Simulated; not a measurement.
Computed with DFT PBE, scalar-relativistic, plane waves, PAW. All cells share a 420 eV cutoff and Γ-centred k meshes spaced at most about 0.3 Å⁻¹ (about 0.25 or finer for metals, 2π included). Spin is collinear.

These are static total energies at zero pressure.

**Question.** Order these relaxed structures of TiI2 by energy, lowest first, with the energy over the lowest of them.
A.
(parallel moments up to 1.7 μB)
Space group Fm-3m (No. 225). a = 7.232 Å, b = 7.232 Å, c = 7.232 Å, α = 90.00°, β = 90.00°, γ = 90.00°
| atom | site | symmetry | x | y | z |
| --- | --- | --- | --- | --- | --- |
| Ti | 4a | m-3m | 0.0000 | 0.0000 | 0.0000 |
| I | 8c | -43m | 0.2500 | 0.7500 | 0.7500 |

B.
(parallel moments up to 1.6 μB)
Space group P-3m1 (No. 164). a = 4.062 Å, b = 4.062 Å, c = 7.823 Å, α = 90.00°, β = 90.00°, γ = 120.00°
```csv
atom,site,symmetry,x,y,z
Ti,1a,-3m.,0.0000,0.0000,0.0000
I,2d,3m.,0.3333,0.6667,0.2168
```

**Answer.** B (0 meV/atom), A (320 meV/atom). Forms: B cadmium iodide type, P-3m1; A fluorite type, Fm-3m. Counting I atoms around Ti (those within 1.25 times the shortest such distance or 1.15 times the sum of covalent radii): B has Ti 6; A has Ti 8. Origin: A, invented; B, reached from a Materials Project cell.

No dispersion correction is applied, so the spacing and binding between layers, chains or molecules are poorly described (P-3m1), and this can change margins and order among such cells. Spin–orbit coupling, which can matter for I, is left out. The magnetic state reached may not be the lowest. Cells relaxed within their symmetry can be saddle points. Some structure types and database cells were kept out of the candidates from the start, so a known form may be missing.
